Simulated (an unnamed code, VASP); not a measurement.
# TiH in VASP and in the unnamed code

```
Ti H
1.0
     0.00000    2.05162    2.05162
     2.05162    0.00000    2.05162
     2.05162    2.05162    0.00000
Ti H
1 1
Direct
  0.00000 0.00000 0.00000
  0.50000 0.50000 0.50000
```

The cell comes from a database or a generator and needn't be the stable form of this composition.

Alike in both runs: functional LDA; k mesh 18 × 18 × 18; occupations gaussian, width 0.1 eV; no spin polarisation.

The unnamed code relaxed the structure, and its values are those at the end. VASP's run is a single point on that final structure, the one shown.

|  | VASP | unnamed code |
| --- | --- | --- |
| version | VASP 6.6.1 | unnamed code |
| potentials or method | VASP PAW LDA potentials, release 64 (Ti_sv, H) | scalar-relativistic, plane waves, PAW |
| plane-wave cutoff (eV) | 520 | 520 |
| valence electrons in the cell | 13 | 13 |

```csv
,VASP,unnamed code,unnamed code less VASP
gap on the k mesh at the Fermi level (eV),none,none,-
pressure (GPa),0.1,0.0,-0.11
```

A gap of «none» marks a metal or a gap that the smearing closes.

Run times:

- unnamed code: 7.8 s of wall time on 1 thread of an AMD EPYC 9R45 (Zen 5), started by `dft run input.yaml --threads 1 --pin off --max-ram 2048MiB --backend cpu --events-out ev --progress --plain --runs-dir out`.

Each time is that of a single run on a shared host, so it is rough. The unnamed code's time covers its whole relaxation, of 5 steps. The unnamed code was a development build. These times show the scale of the cost.
